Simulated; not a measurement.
**Cu8SiSe6, one structure, two calculations**

Cell: a structure deposited in the COD, atoms as given.

Space group Pmn2_1 (No. 31); a = 7.2835, b = 7.2185, c = 10.2281 Å.

```csv
site,Wyckoff,site symmetry,x,y,z
Si,2a,m..,0.0000,0.2500,0.5000
Cu3,4b,1,0.1900,0.1210,0.1500
Cu7,4b,1,0.1890,0.1140,0.8400
Cu11,2a,m..,0.0000,0.7500,0.4800
Cu13,4b,1,0.2180,0.5390,0.2500
Cu17,2a,m..,0.0000,0.6300,0.0390
Se19,2a,m..,0.0000,0.4900,0.6300
Se21,2a,m..,0.0000,0.7830,0.2600
Se23,4b,1,0.2440,0.7480,0.8780
Se27,2a,m..,0.0000,0.0100,0.6300
Se29,2a,m..,0.0000,0.2770,0.0000
```

One atom of each set is listed.

First run. Method: Kohn–Sham DFT, PBE, plane waves and PAW, scalar-relativistic, 420 eV cutoff, Γ-centred 4×4×3 k-points, Fermi–Dirac smearing 0.01 eV.

```csv
site,V_zz (10²¹ V/m²),η
Si,-0.65,0.01
Cu3,3.59,0.71
Cu7,-2.01,0.50
Cu11,4.33,0.37
Cu13,4.49,0.37
Cu17,-1.16,0.16
Se19,12.48,0.23
Se21,-9.21,0.16
Se23,14.46,0.37
Se27,9.04,0.21
Se29,-5.64,0.49
```

Second run. The same atoms and settings, except that the functional is r2SCAN and the cutoff is 500 eV.

Question: What does the second run give?

Answer: 

| site | V_zz | η | change of V_zz |
| --- | --- | --- | --- |
| Si | -0.65 | 0.00 | 0.00 |
| Cu3 | 4.49 | 0.87 | +0.90 |
| Cu7 | -2.62 | 0.60 | -0.61 |
| Cu11 | 5.63 | 0.36 | +1.30 |
| Cu13 | 5.62 | 0.18 | +1.13 |
| Cu17 | -1.22 | 0.74 | -0.06 |
| Se19 | 13.43 | 0.20 | +0.95 |
| Se21 | -9.10 | 0.17 | +0.11 |
| Se23 | 15.65 | 0.30 | +1.19 |
| Se27 | 10.15 | 0.19 | +1.11 |
| Se29 | -5.34 | 0.57 | +0.30 |

The largest change of V_zz is on Cu11, from 4.33 to 5.63. In per cent, |V_zz| changes by +1 on Si, +5 to +30 on Cu, -5 to +12 on Se (all sites that start above 0.5). Where |V_zz| stays above 0.1, η moves most on Cu17, from 0.16 to 0.74.

Semilocal functionals underestimate gradients at Cu(I) with two or three neighbours, in Cu₂O by a fifth to nearly a half.
For the first run: The largest force is 1.5 eV/Å, so the atoms aren't at the calculated equilibrium and relaxing them would move these values. With a gap of 0.2 eV on this mesh, small gradients can still move by 0.1 × 10²¹ V/m² or more as the k-mesh gets denser.
For the second run: The largest force is 1.4 eV/Å, so the atoms aren't at the calculated equilibrium and relaxing them would move these values. With a gap of 0.5 eV on this mesh, small gradients can still move by 0.1 × 10²¹ V/m² or more as the k-mesh gets denser.

Cost: of two timed runs behind this (inputs of 30 atoms), the shorter took 6.2 min of wall time and the longer 12 min, on 4 threads of Arm Neoverse N1. Launch command: `dft run input.yaml --threads 4 --pin off --max-ram 8192MiB --backend cpu --events-out ev --progress --plain --runs-dir out`. The hosts were shared, and the program was a development build.
